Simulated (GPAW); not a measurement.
Runs of GPAW 26.7.0 on Pt. It takes space group Fm-3m (No. 225, cubic). Conventional cell: a = 3.922 Å, b = 3.922 Å, c = 3.922 Å, α = 90.00°, β = 90.00°, γ = 90.00°. Around Pt (site symmetry m-3m) lie 12 Pt at 2.77 Å. 

```tsv
task	level	potentials or basis	spin	cell	k mesh	smearing	band path	band points	spin axis theta (degrees)	spin axis phi (degrees)	optimizer	gap on the mesh (eV)	pressure (GPa)
band structure	r2SCAN	GPAW PAW data sets (gpaw-data 1.2.1), pw	SOC, no magnetisation	as given	9 × 9 × 9	fermi-dirac 0.05 eV	GXWKGLUWLK,UX	80	90	0	-	-	5.5
single point	RPBE	the program's PAW data sets (release 1.2.1) made for this functional, pw	off	as given	12 × 12 × 12	gaussian 0.02 eV	-	-	-	-	-	none	(a)
single point	PBE	GPAW PAW data sets (gpaw-data 1.2.1), pw	off	as given	12 × 12 × 12	gaussian 0.017 eV	-	-	-	-	-	none	9.7
single point	PBE	GPAW PAW data sets (gpaw-data 1.2.1), pw	off	as given	12 × 12 × 12	gaussian 0.011 eV	-	-	-	-	-	none	9.7
relaxation of cell and atoms	PBEsol+D3(BJ)	PAW data sets generated in the run's folder for this functional, pw	off	relaxed to 1 GPa	12 × 12 × 12	fermi-dirac 0.05 eV	-	-	-	-	FIRE	none	0.9
relaxation of cell and atoms	BLYP+D4	PAW data sets generated in the run's folder for this functional, pw	off	relaxed	12 × 12 × 12	fermi-dirac 0.05 eV	-	-	-	-	BFGS	none	0.0
relaxation of cell and atoms	PBE+D3(BJ)	GPAW PAW data sets (gpaw-data 1.2.1), pw	off	relaxed to 2 GPa	12 × 12 × 12	fermi-dirac 0.05 eV	-	-	-	-	BFGS	none	2.0
single point	PBEsol	PAW data sets generated in the run's folder for this functional, pw	off	as given	12 × 12 × 12	gaussian 0.1 eV	-	-	-	-	-	none	(b)
relaxation of cell and atoms	BLYP+D3(BJ)	PAW data sets generated in the run's folder for this functional, pw	off	relaxed to 10 GPa	12 × 12 × 12	fermi-dirac 0.05 eV	-	-	-	-	BFGS	none	10.0
band structure	PBE	GPAW PAW data sets (gpaw-data 1.2.1), pw	off	as given	12 × 12 × 12	fermi-dirac 0.05 eV	GXWKGLUWLK,UX	80	-	-	-	-	9.8
single point	PBE	GPAW PAW data sets (gpaw-data 1.2.1), pw	off	as given	12 × 12 × 12	gaussian 0.023 eV	-	-	-	-	-	none	9.7
band structure	LDA	the program's PAW data sets (release 1.2.1) made for this functional, pw	off	as given	12 × 12 × 12	fermi-dirac 0.05 eV	GXWKGLUWLK,UX	100	-	-	-	-	-7.0
```

Alike in all rows: cutoff (eV) 600.

Problem. Fill in the values left out.

Solution. (a) 14.5; (b) -0.9.

Caveats: the real-space grid changes only in steps as the cell moves (some runs); pairwise dispersion overbinds metals, which lowers pressure and volume (some runs); spin-orbit coupling is left out, which moves the levels of the heavy elements (some runs); spin-orbit coupling was added after a scalar SCF, so levels and gaps hold it while energy, forces, pressure and moments don't (some runs); this program's spin-orbit splittings come out too wide for heavy elements (some runs); the PAW data sets were made with another functional, which shifts forces and pressure a little (some runs).

A k mesh can miss the band edges, and rows without SOC leave out spin-orbit coupling on Pt.

A gap of «none» marks a metal or a gap under the smearing width.

Cost: 12 timed runs behind this needed 11 s to 1.7 min of wall time each (median 18 s), on one thread of Arm Neoverse V1. Among them: RPBE single point, 11 s; PBEsol single point, 15 s; LDA band structure, 18 s; PBE+D3(BJ) cell relaxation, 27 s; BLYP+D4 cell relaxation, 32 s; PBEsol+D3(BJ) cell relaxation, 1.7 min. This isn't a like-for-like benchmark. The hosts were shared, so the times are rough.
